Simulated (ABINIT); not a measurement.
# AlIr (Pm-3m) in ABINIT: convergence with cutoff

Aim: find how far cutoff must go before the results for AlIr settle, at PBE. This setting moves, with any that are tied to it; all else stays.

All numbers are computed with ABINIT 10.8.3 (patched build); they aren't measurements. Logs are shortened: lines on timing, memory, paths and dates and some standing lists are left out, and cuts for length are marked. The log counts tension as positive stress, the text compression.

## Step 1: The crystal as given

The structure is cubic, space group Pm-3m (No. 221). Conventional cell: a = 2.995 Å, b = 2.995 Å, c = 2.995 Å, α = 90.00°, β = 90.00°, γ = 90.00°. Ir (site symmetry m-3m) has 8 Al at 2.59 Å as nearest neighbours. Around Al (site symmetry m-3m) lie 8 Ir at 2.59 Å.

The cell comes from a database or a generator and needn't be the stable form of this composition.

## Step 2: With cutoff 6.5 Ha

run.abi reads:

```
# Pseudopotentials
pp_dirpath "./"
pseudos "Ir.GGA_PBE-JTH.xml, Al.GGA_PBE-JTH.xml"

# Structure
acell 3*1.0
rprim
     5.6588885317     0.0000000000     0.0000000000
     0.0000000000     5.6588885317     0.0000000000
     0.0000000000     0.0000000000     5.6588885317
ntypat 2
znucl 77 13
natom 2
typat 1 2
xred
     0.5000000000     0.5000000000     0.5000000000
     0.0000000000     0.0000000000     0.0000000000

# Plane-wave basis
ecut 176.874011 eV
pawecutdg 47.6
pawxcdev 0

# k points
kptopt 1
ngkpt 9 9 9
nshiftk 1
shiftk 0.0 0.0 0.0

# Exchange and correlation
ixc 11

# Bands and occupations
nband 13
occopt 6
tsmear 0.05 eV

# SCF cycle
nstep 100
tolvrs 1.0e-9

# Output
iomode 3
prtwf 0
prtden 0
prteig 0
prtebands 0
enunit 2
```

Potentials or basis: JTH PAW PBE v2.0.

Command:

```
> abinit run.abi > log 2>&1
```

run.abo:

```text
.Version 10.8.3 of ABINIT
 Symmetries : space group Pm -3 m (#221); Bravais cP (primitive cubic)
================================================================================
 Values of the parameters that define the memory need of the present run
     intxc =       0    ionmov =       0      iscf =      17    lmnmax =      18
     lnmax =       6     mgfft =      15  mpssoang =       3    mqgrid =    3001
     natom =       2  nloc_mem =       2    nspden =       1   nspinor =       1
    nsppol =       1      nsym =      48    n1xccc =       1    ntypat =       2
    occopt =       6   xclevel =       2
       mpw =         150          nfft =        3375          nkpt =          35
 PAW method is used; the additional fine FFT grid is defined by:
   mgfftf=        36    nfftf =     46656
================================================================================
================================================================================

--------------------------------------------------------------------------------
------------- Echo of variables that govern the present computation ------------
--------------------------------------------------------------------------------
 -outvars: echo values of preprocessed input variables --------
            acell      1.0000000000E+00  1.0000000000E+00  1.0000000000E+00 Bohr
              amu      1.92220000E+02  2.69815390E+01
             ecut      6.50000001E+00 Hartree
           enunit           2
              ixc          11
         kptrlatt        9    0    0      0    9    0      0    0    9
          kptrlen      5.09299968E+01
            natom           2
            nband          13
            ngfft          15      15      15
          ngfftdg          36      36      36
             nkpt          35
            nstep         100
             nsym          48
           ntypat           2
           occopt           6
        pawecutdg      4.76000000E+01 Hartree
         pawxcdev           0
[... 185 lines left out ...]
hartree             :  1.43719167330860E+01
xc                  : -4.74805067516425E+00
Ewald energy        : -6.50394369298413E+01
psp_core            :  3.11946849771235E+00
local_psp           : -4.55643822042749E+01
PAW spherical_terms :  8.00695622583827E+00
internal            : -7.91829356174849E+01
'-kT*entropy'       :  2.38346617173418E-06
total_energy        : -7.91829332340188E+01
total_energy_eV     : -2.15467738032061E+03
...

--- !EnergyTermsDC
iteration_state     : {dtset: 1, }
comment             : '"Double-counting" decomposition of free energy'
band_energy         : -3.89612218935991E+00
Ewald energy        : -6.50394369298413E+01
psp_core            :  3.11946849771235E+00
xc_dc               : -1.35068560857087E+01
PAW spherical_terms :  1.40005966034622E-01
internal            : -7.91829407411629E+01
'-kT*entropy'       :  2.38346617173418E-06
total_energy_dc     : -7.91829383576967E+01
total_energy_dc_eV  : -2.15467751974299E+03
...

--- !EnergyTermsWithPAWCore
iteration_state     : {dtset: 1, }
comment             : 'Components of total free energy, including PAW core contributions'
Total energy        : -1.80707418416160E+04
Total energy DC     : -1.80707418467397E+04
Total energy (eV)   : -4.91729936003622E+05
Total energy DC (eV): -4.91729936143045E+05
...

 Cartesian components of stress tensor (hartree/bohr^3)
  sigma(1 1)=  8.24940244E-04  sigma(3 2)=  0.00000000E+00
  sigma(2 2)=  8.24940244E-04  sigma(3 1)=  0.00000000E+00
  sigma(3 3)=  8.24940244E-04  sigma(2 1)=  0.00000000E+00

-Cartesian components of stress tensor (GPa)         [Pressure= -2.4271E+01 GPa]
- sigma(1 1)=  2.42705799E+01  sigma(3 2)=  0.00000000E+00
- sigma(2 2)=  2.42705799E+01  sigma(3 1)=  0.00000000E+00
- sigma(3 3)=  2.42705799E+01  sigma(2 1)=  0.00000000E+00

== END DATASET(S) ==============================================================
================================================================================

 -outvars: echo values of variables after computation  --------
            acell      1.0000000000E+00  1.0000000000E+00  1.0000000000E+00 Bohr
           etotal     -7.9182938358E+01
            fcart     -0.0000000000E+00 -0.0000000000E+00 -0.0000000000E+00
                      -0.0000000000E+00 -0.0000000000E+00 -0.0000000000E+00
            rprim      5.6588885317E+00  0.0000000000E+00  0.0000000000E+00
                       0.0000000000E+00  5.6588885317E+00  0.0000000000E+00
                       0.0000000000E+00  0.0000000000E+00  5.6588885317E+00
           strten      8.2494024403E-04  8.2494024403E-04  8.2494024403E-04
                       0.0000000000E+00  0.0000000000E+00  0.0000000000E+00
           xangst      1.4972774240E+00  1.4972774240E+00  1.4972774240E+00
                       0.0000000000E+00  0.0000000000E+00  0.0000000000E+00
             xred      5.0000000000E-01  5.0000000000E-01  5.0000000000E-01
                       0.0000000000E+00  0.0000000000E+00  0.0000000000E+00
 Calculation completed.
```

Run time: 5.2 s. Hardware: 1 thread of Arm Neoverse V1, shared host; peak memory 0.09 GiB.

What came out:

```
Free energy                                           : -2154.6775 eV
Band gap on the k mesh                                : none (metal or under the smearing width)
Valence electrons inside the program's atomic spheres : Ir 13.72; Al 0.81
```

## Step 3: With cutoff 8 Ha

Edit run.abi of step 2 so:

```diff
@@ -19,3 +19,3 @@
 # Plane-wave basis
-ecut 176.874011 eV
+ecut 217.691090 eV
 pawecutdg 47.6
```

Potentials or basis: JTH PAW PBE v2.0.

Command:

```
> abinit run.abi > log 2>&1
```

Run time: 5.5 s. Hardware: 1 thread of Arm Neoverse V1, shared host; peak memory 0.09 GiB.

Results (log left out):

* Free energy: -2155.4198 eV
* Band gap on the k mesh: none (metal or under the smearing width)
* Valence electrons inside the program's atomic spheres: Ir 13.69; Al 0.81

## Step 4: With cutoff 9.5 Ha

Edit run.abi of step 3 so:

```diff
@@ -19,3 +19,3 @@
 # Plane-wave basis
-ecut 217.691090 eV
+ecut 258.508169 eV
 pawecutdg 47.6
```

Command:

```
> abinit run.abi > log 2>&1
```

Run time: 6.1 s. Hardware: 1 thread of Arm Neoverse V1, shared host; peak memory 0.09 GiB.

It converged, with:

```
Free energy                                           : -2155.5691 eV
Band gap on the k mesh                                : none (metal or under the smearing width)
Valence electrons inside the program's atomic spheres : Ir 13.69; Al 0.81
```

## Step 5: With cutoff 11 Ha

Edit run.abi of step 4 so:

```diff
@@ -19,3 +19,3 @@
 # Plane-wave basis
-ecut 258.508169 eV
+ecut 299.325249 eV
 pawecutdg 47.6
```

Command:

```
> abinit run.abi > log 2>&1
```

Wall time 7.6 s (1 thread of Arm Neoverse V1, shared host); peak memory 0.09 GiB.

The run converged. Its results:

```
Free energy                                           : -2155.6318 eV
Band gap on the k mesh                                : none (metal or under the smearing width)
Valence electrons inside the program's atomic spheres : Ir 13.69; Al 0.81
```

## Step 6: With cutoff 13.5 Ha

Edit run.abi of step 5 so:

```diff
@@ -19,3 +19,3 @@
 # Plane-wave basis
-ecut 299.325249 eV
+ecut 367.353714 eV
 pawecutdg 47.6
```

Potentials or basis: JTH PAW PBE v2.0.

Command:

```
> abinit run.abi > log 2>&1
```

Wall time 8.1 s (1 thread of Arm Neoverse V1, shared host); peak memory 0.09 GiB.

Results (log left out):

```
Free energy                                           : -2155.6878 eV
Pressure                                              : 4.4 GPa
Band gap on the k mesh                                : none (metal or under the smearing width)
Valence electrons inside the program's atomic spheres : Ir 13.69; Al 0.81
```

## Step 7: With cutoff 16 Ha

Edit run.abi of step 6 so:

```diff
@@ -19,3 +19,3 @@
 # Plane-wave basis
-ecut 367.353714 eV
+ecut 435.382180 eV
 pawecutdg 47.6
```

Command:

```
> abinit run.abi > log 2>&1
```

It took 11 s on 1 thread of Arm Neoverse V1, shared host; peak memory 0.1 GiB.

The run converged. Its results:

```yaml
Free_energy: -2155.6987 eV
Pressure: 4.6 GPa
Band_gap_on_the_k_mesh: none (metal or under the smearing width)
Valence_electrons_inside_the_program's_atomic_spheres: Ir 13.69; Al 0.81
```

## Step 8: With cutoff 18.5 Ha

Edit run.abi of step 7 so:

```diff
@@ -19,3 +19,3 @@
 # Plane-wave basis
-ecut 435.382180 eV
+ecut 503.410646 eV
 pawecutdg 47.6
```

Command:

```
> abinit run.abi > log 2>&1
```

Wall time 12 s (1 thread of Arm Neoverse V1, shared host); peak memory 0.1 GiB.

It converged, with:

- Free energy: -2155.7044 eV
- Pressure: 4.6 GPa
- Band gap on the k mesh: none (metal or under the smearing width)
- Valence electrons inside the program's atomic spheres: Ir 13.68; Al 0.81

## Step 9: With cutoff 21.5 Ha

Edit run.abi of step 8 so:

```diff
@@ -19,3 +19,3 @@
 # Plane-wave basis
-ecut 503.410646 eV
+ecut 585.044804 eV
 pawecutdg 47.6
```

Potentials or basis: JTH PAW PBE v2.0.

Command:

```
> abinit run.abi > log 2>&1
```

Run time: 12 s. Hardware: 1 thread of Arm Neoverse V1, shared host; peak memory 0.1 GiB.

It converged, with:

| Property | Result |
| --- | --- |
| Free energy | -2155.7083 eV |
| Pressure | 4.6 GPa |
| Band gap on the k mesh | none (metal or under the smearing width) |
| Valence electrons inside the program's atomic spheres | Ir 13.68; Al 0.81 |

## Step 10: With cutoff 25.5 Ha

Edit run.abi of step 9 so:

```diff
@@ -19,3 +19,3 @@
 # Plane-wave basis
-ecut 585.044804 eV
+ecut 693.890349 eV
 pawecutdg 47.6
```

Command:

```
> abinit run.abi > log 2>&1
```

Run time: 16 s. Hardware: 1 thread of Arm Neoverse V1, shared host; peak memory 0.11 GiB.

The run converged. Its results:

```yaml
Free_energy: -2155.7096 eV
Pressure: 4.7 GPa
Band_gap_on_the_k_mesh: none (metal or under the smearing width)
Valence_electrons_inside_the_program's_atomic_spheres: Ir 13.68; Al 0.81
```

## Step 11: Summary

| cutoff | energy less the tightest run (meV/atom) | SCF cycles | CPU time (s) | peak memory (GiB) |
| --- | --- | --- | --- | --- |
| 6.5 Ha | 516.03 | 10 | 5.2 | 0.09 |
| 8 Ha | 144.89 | 10 | 5.5 | 0.09 |
| 9.5 Ha | 70.22 | 11 | 6.1 | 0.09 |
| 11 Ha | 38.91 | 12 | 7.6 | 0.09 |
| 13.5 Ha | 10.91 | 11 | 8.1 | 0.09 |
| 16 Ha | 5.44 | 11 | 11 | 0.1 |
| 18.5 Ha | 2.60 | 11 | 12 | 0.1 |
| 21.5 Ha | 0.64 | 11 | 12 | 0.1 |
| 25.5 Ha | 0.00 | 11 | 16 | 0.11 |

Against the tightest run, the energy stays within 1 meV/atom from 21.5 Ha on. The tightest run that finished is the yardstick and may itself not be fully converged.
